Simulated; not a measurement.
A plane-wave DFT run (scalar-relativistic PAW potentials unless the input names others): input and command.

```yaml
crystal:
  lattice:
    - [4.1565024026, 0.0, 0.0]
    - [-2.0782512013, 3.5996366715, 0.0]
    - [0.0, 0.0, 26.6359825008]
  atoms:
    - { symbol: P, position: [0.0, 0.0, 0.3191171942] }
    - { symbol: In, position: [0.3333333334, 0.6666666667, 0.3509704401] }
    - { symbol: P, position: [0.3333333334, 0.6666666667, 0.4465301778] }
    - { symbol: In, position: [0.6666908067, 0.3333816135, 0.4777221947] }
    - { symbol: P, position: [0.6675244439, 0.3350488879, 0.5740053874] }
    - { symbol: In, position: [0.0008210941, 0.0016421881, 0.6110406864] }
    - { symbol: Li, position: [0.3346849857, 0.6693699714, 0.6673322089], spin: 1.0 }
basis:
  ecutwfc: 420
kpoints:
  mp_grid: { grid: [9, 9, 1] }
hamiltonian:
  xc: pbesol
scf:
  occupations: { method: gaussian, width: 0.05 }
  lower_state_search: light
output:
  forces: true
  eigenvalues: true
magnetization:
  spin_polarized: true
efield:
  axis: 3
  dipole_correction: true
  ramp_width: 0.04
```

```bash
dft run input.yaml --threads 2 --pin off --max-ram 5120MiB --backend cpu --events-out ev --progress --plain --runs-dir out
```

Abridged log:
```
Basis set: ecut = 420 eV, 7655 PW (Γ), exchange–correlation on 60×60×360 points (8 copies of the dense FFT grid, shifted against one another)
Bands: 36, of which v1, the nominal top of the filled ones, is band 29 counted from 1 (28 counted from 0)
Symmetry: 2 space group operations
k-points: 25 of 81 (time reversal used)
SCF iter   1: F=—  HF=-18999.416030 eV  |F-HF|=—  |Δ(HF+E_count)|=         —  Δρ=2.57e-2 (↑2.57e-2 ↓2.40e-2) dr2=1.20e1  dr2_m=1.77e0  M=0.572 μB ∫|m|=0.575 μB  β_m=0.30  ethr=3.10e-3  p= 0.000 e·Å  D=-6.94e-8 V/Å  ΔV_dip=0.00 eV  dr2_dipole=5.92e0  V_vac-E_F(+/−)=6.35/6.35 eV  ⟨swp⟩=11.0  Hψ=10388  notcnv=0
efield: sawtooth ramp at fractional position 0.9732 (placed from the atoms, in the widest stretch of the axis that holds none; the zero of the levels goes with the place), width 0.0400; the density the first Hamiltonian is built on has a dipole p =  0.000 e·Å; the dipole correction subtracts the counter field D = -6.94e-8 V/Å, which shifts the + side's vacuum level by +0.00 eV against the − side's; the planar-averaged density in the ramp window peaks in size at 1.3e-7 e/Å³
spin=Collinear: LDOS preconditioning applied to the charge; magnetization (m = ρ↑ − ρ↓) channel mixes plain (no charge-response kernel on spin).
SCF iter   2: F=—  HF=-18998.995655 eV  |F-HF|=—  |Δ(HF+E_count)|=   4.20e-1  Δρ=1.80e-2 (↑1.80e-2 ↓1.67e-2) dr2=6.46e0  dr2_m=8.82e-1  M=0.524 μB ∫|m|=0.528 μB  β_m=0.30  ethr=3.10e-3  p=0.048 e·Å  D=2.17e-2 V/Å  ΔV_dip=-0.58 eV  dr2_dipole=3.50e0  V_vac-E_F(+/−)=5.80/6.38 eV  ⟨swp⟩=3.1  Hψ=3840  notcnv=0  defer=98  κ⁻¹=1.0e0(r=1)
SCF iter   3: F=—  HF=-18998.789544 eV  |F-HF|=—  |Δ(HF+E_count)|=   2.06e-1  Δρ=1.21e-2 (↑1.17e-2 ↓1.21e-2) dr2=2.11e0  dr2_m=4.48e-1  M=0.261 μB ∫|m|=0.280 μB  β_m=0.30  ethr=3.10e-3  p=0.180 e·Å  D=8.19e-2 V/Å  ΔV_dip=-2.18 eV  dr2_dipole=1.96e-1  V_vac-E_F(+/−)=3.92/6.11 eV  ⟨swp⟩=5.0  Hψ=4349  notcnv=0  defer=102  κ⁻¹=9.9e-3(r=2)
SCF iter   4: F=—  HF=-18998.785055 eV  |F-HF|=—  |Δ(HF+E_count)|=   4.49e-3  Δρ=8.38e-3 (↑8.38e-3 ↓8.21e-3) dr2=7.41e-1  dr2_m=2.24e-1  M=0.330 μB ∫|m|=0.337 μB  β_m=0.30  ethr=3.10e-3  p=0.164 e·Å  D=7.43e-2 V/Å  ΔV_dip=-1.98 eV  dr2_dipole=1.03e-3  V_vac-E_F(+/−)=4.26/6.24 eV  ⟨swp⟩=2.0  Hψ=2258  notcnv=0  defer=106  κ⁻¹=2.0e-3(r=3)
SCF iter   5: F=—  HF=-18998.751414 eV  |F-HF|=—  |Δ(HF+E_count)|=   3.36e-2  Δρ=5.83e-3 (↑5.83e-3 ↓5.72e-3) dr2=8.50e-2  dr2_m=1.12e-1  M=0.390 μB ∫|m|=0.393 μB  β_m=0.30  ethr=1.30e-3  p=0.239 e·Å  D=1.09e-1 V/Å  ΔV_dip=-2.90 eV  dr2_dipole=7.52e-3  V_vac-E_F(+/−)=3.31/6.21 eV  ⟨swp⟩=4.2  Hψ=2653  notcnv=0  defer=100  κ⁻¹=3.1e-4(r=4)
SCF iter   6: F=—  HF=-18998.770840 eV  |F-HF|=—  |Δ(HF+E_count)|=   1.94e-2  Δρ=4.17e-3 (↑4.13e-3 ↓4.17e-3) dr2=4.56e-2  dr2_m=5.76e-2  M=0.424 μB ∫|m|=0.426 μB  β_m=0.30  ethr=1.49e-4  p=0.251 e·Å  D=1.14e-1 V/Å  ΔV_dip=-3.04 eV  dr2_dipole=4.03e-3  V_vac-E_F(+/−)=3.11/6.15 eV  ⟨swp⟩=3.6  Hψ=2708  notcnv=0  defer=90  κ⁻¹=2.2e-4(r=5)
SCF iter   7: F=—  HF=-18998.780427 eV  |F-HF|=—  |Δ(HF+E_count)|=   9.59e-3  Δρ=2.93e-3 (↑2.93e-3 ↓2.80e-3) dr2=1.80e-2  dr2_m=2.89e-2  M=0.438 μB ∫|m|=0.441 μB  β_m=1.20  ethr=8.01e-5  p=0.244 e·Å  D=1.11e-1 V/Å  ΔV_dip=-2.95 eV  dr2_dipole=2.05e-3  V_vac-E_F(+/−)=3.12/6.07 eV  ⟨swp⟩=2.0  Hψ=2192  notcnv=0  defer=90
Mixer restart at iter 7: flushing history
spin-set hold released at iteration 7 (site moments contracting): the magnetisation degrees of freedom join the quasi-Newton model from the next iteration; the mixer history was flushed
SCF iter   8: F=—  HF=-18998.777785 eV  |F-HF|=—  |Δ(HF+E_count)|=   2.64e-3  Δρ=1.05e-3 (↑9.59e-4 ↓1.05e-3) dr2=1.83e-2  dr2_m=2.77e-3  M=0.571 μB ∫|m|=0.576 μB  β_m=0.32  ethr=3.15e-5  p=0.243 e·Å  D=1.10e-1 V/Å  ΔV_dip=-2.94 eV  dr2_dipole=4.13e-3  V_vac-E_F(+/−)=3.09/6.03 eV  ⟨swp⟩=2.0  Hψ=2462  notcnv=0  defer=90
density mixer auto → msr1: a metal under ldos (density of states about μ 0.63 of a free-electron gas's, 58 screened modes)
   ...
SCF iter  16: F=—  HF=-18998.802802 eV  |F-HF|=—  |Δ(HF+E_count)|=   2.76e-4  Δρ=8.90e-5 (↑6.24e-5 ↓8.90e-5) dr2=5.03e-4  dr2_m=1.40e-5  M=0.803 μB ∫|m|=0.821 μB  β_m=0.80  ethr=4.69e-6  p=0.210 e·Å  D=9.52e-2 V/Å  ΔV_dip=-2.54 eV  dr2_dipole=3.27e-4  V_vac-E_F(+/−)=3.15/5.69 eV  ⟨swp⟩=2.0  Hψ=2286  notcnv=0  defer=90
SCF iter  17: F=—  HF=-18998.802805 eV  |F-HF|=—  |Δ(HF+E_count)|=   3.19e-6  Δρ=1.57e-5 (↑1.50e-5 ↓1.57e-5) dr2=1.71e-5  dr2_m=1.60e-7  M=0.789 μB ∫|m|=0.806 μB  β_m=0.74  ethr=8.83e-7  p=0.212 e·Å  D=9.62e-2 V/Å  ΔV_dip=-2.56 eV  dr2_dipole=6.31e-6  V_vac-E_F(+/−)=3.13/5.70 eV  ⟨swp⟩=2.0  Hψ=2206  notcnv=0  defer=90
SCF iter  18: F=—  HF=-18998.802648 eV  |F-HF|=—  |Δ(HF+E_count)|=   1.57e-4  Δρ=5.65e-6 (↑5.08e-6 ↓5.65e-6) dr2=1.79e-6  dr2_m=4.98e-8  M=0.790 μB ∫|m|=0.807 μB  β_m=0.79  ethr=2.99e-8  p=0.212 e·Å  D=9.63e-2 V/Å  ΔV_dip=-2.56 eV  dr2_dipole=2.18e-8  V_vac-E_F(+/−)=3.13/5.69 eV  ⟨swp⟩=2.3  Hψ=2566  notcnv=0  defer=90
SCF iter  19: F=—  HF=-18998.802649 eV  |F-HF|=—  |Δ(HF+E_count)|=   3.46e-7  Δρ=2.20e-6 (↑2.03e-6 ↓2.20e-6) dr2=3.03e-7  dr2_m=4.70e-9  M=0.789 μB ∫|m|=0.806 μB  β_m=0.86  ethr=3.15e-9  p=0.212 e·Å  D=9.64e-2 V/Å  ΔV_dip=-2.57 eV  dr2_dipole=1.08e-8  V_vac-E_F(+/−)=3.13/5.69 eV  ⟨swp⟩=2.3  Hψ=2350  notcnv=0  defer=90
SCF iter  20: F=—  HF=-18998.802649 eV  |F-HF|=—  |Δ(HF+E_count)|=   1.51e-7  Δρ=1.05e-6 (↑1.05e-6 ↓7.95e-7) dr2=2.70e-8  dr2_m=9.04e-10  M=0.789 μB ∫|m|=0.806 μB  β_m=0.84  ethr=1.75e-10  p=0.212 e·Å  D=9.64e-2 V/Å  ΔV_dip=-2.57 eV  dr2_dipole=1.72e-9  V_vac-E_F(+/−)=3.13/5.69 eV  ⟨swp⟩=15.3  Hψ=11384  notcnv=0
SCF iter  21: F=—  HF=-18998.802649 eV  |F-HF|=—  |Δ(HF+E_count)|=   1.07e-8  Δρ=6.05e-7 (↑6.05e-7 ↓5.34e-7) dr2=3.81e-9  dr2_m=7.25e-10  M=0.789 μB ∫|m|=0.806 μB  β_m=0.88  ethr=4.74e-11  p=0.212 e·Å  D=9.64e-2 V/Å  ΔV_dip=-2.57 eV  dr2_dipole=1.27e-9  V_vac-E_F(+/−)=3.13/5.69 eV  ⟨swp⟩=4.8  Hψ=5344  notcnv=0
SCF iter  22: F=—  HF=-18998.802649 eV  |F-HF|=—  |Δ(HF+E_count)|=   8.08e-9  Δρ=3.99e-7 (↑3.11e-7 ↓3.99e-7) dr2=2.32e-9  dr2_m=2.35e-10  M=0.789 μB ∫|m|=0.807 μB  β_m=0.79  ethr=6.68e-12  p=0.212 e·Å  D=9.64e-2 V/Å  ΔV_dip=-2.57 eV  dr2_dipole=2.29e-10  V_vac-E_F(+/−)=3.13/5.69 eV  ⟨swp⟩=4.9  Hψ=5314  notcnv=0
SCF iter  23: F=-18998.802649 eV  HF=-18998.802649 eV  |F-HF|=3.93e-10  |Δ(HF+E_count)|=   1.22e-9  Δρ=1.47e-7 (↑1.47e-7 ↓1.20e-7) dr2=8.17e-10  dr2_m=7.16e-12  M=0.789 μB ∫|m|=0.807 μB  ethr=4.08e-12  p=0.212 e·Å  D=9.64e-2 V/Å  ΔV_dip=-2.57 eV  dr2_dipole=3.38e-12  V_vac-E_F(+/−)=3.13/5.69 eV  ⟨swp⟩=4.1  Hψ=4367  notcnv=0
SCF 1 converged in 23 iterations: F = -18998.802649 eV  dr2 = 8.17e-10
SCF converged after 23 iterations
Magnetization: 0.7895 μB (28.8947 up, 28.1053 down)
Absolute magnetization: 0.8074 μB (∫|ρ↑−ρ↓|, with the PAW one-centre terms)
Spin contamination: 0.0056 ħ² per cell (⟨S²⟩ above its minimum at these occupations)
Per-site moments (μB) at R_I (Å): [(0.24970546, 1.04994759), (0.01069167, 1.04994759), (0.07836229, 1.04751440), (0.00566997, 1.04751440), (0.04832487, 1.05789933), (0.01126673, 1.07017288), (0.01619800, 1.16656766)]
Free energy (F): -18998.802649 eV
Harris-Foulkes:  -18998.802649 eV  (|F-HF|=3.93e-10)
Internal energy: -18998.796276 eV  (E = F + TS)
E sigma→0 (E₀):  -18998.799462 eV
Entropy (-TS):   -0.006373 eV (-0.910 meV/atom)
Fermi energy:    0.138009 eV
Dipole field:    D = 0.096413 V/Å  (p = 0.212339 e·Å, saw-weighted, corrected)
Work function:   Φ+ = 3.1266 eV   Φ− = 5.6946 eV
Levels:          The Fermi level and band energies are counted from a zero that moves with the ramp; work functions are not
--- Forces (eV/Å), atoms counted from 1 ---
  atom   1  P      0.00000000     0.00017120     0.25156087
  atom   2  In     0.00000000    -0.00009294    -0.49886132
  atom   3  P      0.00000000     0.00244577     0.24655647
  atom   4  In     0.00000000    -0.00083873     0.01040126
  atom   5  P      0.00000000    -0.00421410     0.00497671
  atom   6  In     0.00000000     0.00603272    -0.01453084
  atom   7  Li     0.00000000    -0.00350392    -0.00010174
```

Apart from outputs, empty bands and the relaxation, which only the reference makes, the input differs from a reference run on usual settings in scf.lower_state_search: not typed → "light". The reference, at the same geometry, ended its own course with largest force 0.499 eV/Å (on an atom or along a direction that it held fixed), no gap on the mesh. This run converged in 23 SCF iterations with an energy at zero smearing within 0.01 meV/atom of the reference's, largest force 0.499 eV/Å, no gap on the mesh.

It took 33 s on 2 threads of Intel(R) Xeon(R) 6975P-C (Granite Rapids), with other jobs on the host, peak memory 0.97 GiB.